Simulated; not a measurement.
## MnSe: levels along high-symmetry lines

```
CELL_PARAMETERS angstrom
0.00000 2.91000 2.91000
2.91000 0.00000 2.91000
2.91000 2.91000 0.00000
ATOMIC_POSITIONS crystal
Mn 0.00000 0.00000 0.00000
Se 0.75000 0.75000 0.75000
```

Atom numbers follow the list: Mn1, Se2.

The cell is COD entry 1010117, as deposited and not checked against the literature; nothing was relaxed. It is an old determination, and later ones may differ.

Other magnetic orders may lie lower; this is the state that the run reached.

The calculation used DFT, PBE, all-electron LAPW, scalar-relativistic.

Settings: a Γ-centred 10×10×10 k mesh, Fermi–Dirac smearing of 0.03 eV, basis error target 0.5 meV/atom, spin-polarised from start moments Mn1 4 μB, ending with a cell moment of 4.92 μB.

Points in fractions of the reciprocal vectors of this cell: Γ (0, 0, 0), X (-0.5, -0.5, 0), U (-0.375, -0.375, 0.25), K (-0.375, 0, 0.375), L (0, 0, 0.5), W (-0.5, -0.25, 0.25). The path joins them by straight lines in the order Γ–X–U–K–Γ–L–W–X; legs that retrace an earlier one aren't tabulated. Energies are in eV from the Fermi level.

Problem. Metal or insulator at this level of theory?

Solution. No gap opens: metallic or semimetallic.

Problem. Tabulate bands 14 to 20 of the spin-down channel, counted from the lowest band of the run, along the path.

Solution. 
```
k (1/Å)  point  band 14  band 15  band 16  band 17  band 18  band 19  band 20
   0.00      Γ   -13.74    -3.00    -3.00    -3.00     0.75     0.75     1.64
   0.27          -13.64    -3.42    -3.02    -3.02     0.61     0.79     1.99
   0.54          -13.38    -4.15    -3.06    -3.06     0.31     0.91     1.88
   0.81          -13.11    -4.71    -3.10    -3.10     0.05     1.03     1.17
   1.08      X   -12.99    -4.90    -3.11    -3.11    -0.01     0.73     1.08
   1.18          -12.99    -4.88    -3.17    -3.10    -0.01     0.70     1.03
   1.27          -12.99    -4.80    -3.35    -3.09     0.00     0.68     0.95
   1.37          -12.99    -4.68    -3.60    -3.07     0.02     0.70     0.88
   1.46      U   -13.00    -4.52    -3.85    -3.04     0.06     0.77     0.81
   1.63          -13.01    -4.42    -3.95    -3.09     0.09     0.63     0.93
   1.79          -13.01    -4.35    -3.97    -3.15     0.11     0.56     0.98
   1.96          -13.01    -4.42    -3.95    -3.09     0.09     0.63     0.93
   2.12      K   -13.00    -4.52    -3.85    -3.04     0.06     0.77     0.81
   2.41          -13.11    -4.42    -3.85    -2.95     0.43     0.62     1.03
   2.69          -13.36    -4.23    -3.29    -2.92     0.56     0.81     1.36
   2.98          -13.62    -3.50    -3.04    -2.97     0.66     0.75     1.94
   3.27      Γ   -13.74    -3.00    -3.00    -3.00     0.75     0.75     1.64
   3.50          -13.66    -3.38    -2.99    -2.99     0.72     0.72     1.88
   3.73          -13.47    -4.12    -2.97    -2.97     0.70     0.70     1.54
   3.97          -13.26    -4.75    -2.95    -2.95     0.77     0.77     0.97
   4.20      L   -13.17    -5.00    -2.95    -2.95     0.75     0.84     0.84
   4.39          -13.14    -4.91    -3.15    -2.96     0.62     0.80     0.86
   4.58          -13.08    -4.67    -3.59    -3.02     0.36     0.68     0.91
   4.77          -13.01    -4.35    -3.97    -3.15     0.11     0.56     0.98
   4.97      W   -12.98    -4.22    -4.08    -3.25     0.00     0.52     1.02
   5.10          -12.98    -4.47    -3.79    -3.23     0.00     0.54     1.02
   5.24          -12.98    -4.70    -3.46    -3.18     0.00     0.59     1.02
   5.37          -12.99    -4.85    -3.21    -3.13    -0.01     0.67     1.03
   5.51      X   -12.99    -4.90    -3.11    -3.11    -0.01     0.73     1.08
```

Time and hardware: the run behind this (2 atoms in its input) took 86 s on one thread (processor not recorded). The program was a development build.
